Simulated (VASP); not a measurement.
# LASPH: 21 tests in VASP, cohesive energy

In 21 series on 15 materials only this choice changed; each option is compared with the first row's run of the same material. Wanted: cohesive energy within 0.01 eV/atom.

| LASPH | Runs | Within half of the tolerance | Further off | No result | Median time against the first row |
|---|---|---|---|---|---|
| yes | 21 | 21 | 0 | 0 | 1 |
| no | 21 | 13 | 8 | 0 | 0.92 |

Times are compared on one kind of processor with the same number of cores, for runs of at least five seconds.

«no» is the riskiest: 8 of its 21 runs are further off or give no result. A miss can also stem from a series' other settings, which are as loose as its accuracy allows.

Materials: BN, BeSe, Bi₂Te₃, C, CdSe, GaAs, Ge, InP, MnO, MoTe₂, NbAs, PbS, Si, SrO, ZnS.

Run times: 21 timed runs behind this (inputs of 2 to 6 atoms) took 12 min to 2.2 h of wall time each (median 32 min), on 4 MPI ranks of various AMD EPYC and Intel Xeon processors. The hosts were shared with other jobs, which can slow a run.
